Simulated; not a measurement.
Debugging a conversion between chain and input file of EuS, space group Fm-3m (unnamed code through its Python package).

Script `run_convert.py`:
```python
# -*- coding: utf-8 -*-
"""Chain to YAML and back, for EuS."""

from pathlib import Path

import dft


def main():
    cell = (
        dft.Lattice.fcc(5.957)
        .space_group(225)
        .atom("Eu", [0.0, 0.0, 0.0])
        .atom("S", [0.5, 0.0, 0.0])
        .primitive()
        .moments(Eu=7)
    )

    setup = cell.calculation()
    setup = setup.functional(dft.Functional.PBE)
    setup = setup.basis(420)
    setup = setup.kmesh(6)
    setup = setup.occupations("fermi_dirac", width=0.1)
    setup = setup.spin("collinear")
    setup = setup.forces()
    setup = setup.stress()
    Path("written.yaml").write_text(setup.to_yaml())
    back = dft.Calculation.from_yaml("written.yaml")
    print(back.to_python())
    print("same input:", back.to_yaml() == setup.to_yaml())


if __name__ == "__main__":
    main()
```

Output of `python run_convert.py`:
```text
Traceback (most recent call last):
  File "run_convert.py", line 34, in <module>
    main()
    ~~~~^^
  File "run_convert.py", line 22, in main
    setup = setup.kmesh(6)
            ^^^^^^^^^^^
AttributeError: 'Calculation' object has no attribute 'kmesh'
```

What is wrong, and how is it mended?

The fault: the chain has no step of that name. The correction:

Script `run_convert.py`:
```python
# -*- coding: utf-8 -*-
"""Chain to YAML and back, for EuS."""

from pathlib import Path

import dft


def main():
    cell = (
        dft.Lattice.fcc(5.957)
        .space_group(225)
        .atom("Eu", [0.0, 0.0, 0.0])
        .atom("S", [0.5, 0.0, 0.0])
        .primitive()
        .moments(Eu=7)
    )

    setup = cell.calculation()
    setup = setup.functional(dft.Functional.PBE)
    setup = setup.basis(420)
    setup = setup.kpoints(6)
    setup = setup.occupations("fermi_dirac", width=0.1)
    setup = setup.spin("collinear")
    setup = setup.forces()
    setup = setup.stress()
    Path("written.yaml").write_text(setup.to_yaml())
    back = dft.Calculation.from_yaml("written.yaml")
    print(back.to_python())
    print("same input:", back.to_yaml() == setup.to_yaml())


if __name__ == "__main__":
    main()
```

The mended script runs so:

```console
$ python run_convert.py
(
    az.Lattice.fcc(5.957)
    .space_group(225)
    .atom("Eu", (0.0, 0.0, 0.0))
    .atom("S", (0.5, 0.0, 0.0))
    .primitive()
    .moments({"Eu": 7.0})
    .calculation()
    .basis(cutoff=420.0)
    .kpoints(6, 6, 6)
    .functional("pbe")
    .spin("collinear")
    .occupations(method="fermi_dirac", width=0.1)
    .forces()
    .stress()
)

same input: True
```

File `written.yaml` afterwards:
```yaml
crystal:
  lattice:
    bravais: fcc
    a: 5.957
  space_group: 225
  atoms:
    - { symbol: Eu, position: [0.0, 0.0, 0.0] }
    - { symbol: S, position: [0.5, 0.0, 0.0] }
  reduce_to_primitive: true
basis:
  ecutwfc: 420.0
kpoints:
  mp_grid:
    grid: [6, 6, 6]
hamiltonian:
  xc: pbe
magnetization:
  spin_polarized: true
  per_species:
    Eu: 7.0
scf:
  occupations:
    method: fermi_dirac
    width: 0.1
output:
  forces: true
  stress: true
```

The input is only written out: it wasn't run, and its settings aren't tested.

(A comment or docstring line of the script was reworded after the run, the code is as it ran.)

Run times: two timed runs behind this (inputs of 2 atoms; 1 unconverged or failed) lasted 0.4 s of wall time each, on one thread of Arm Neoverse V1. The hosts were shared, so the times are rough. The program was a development build.
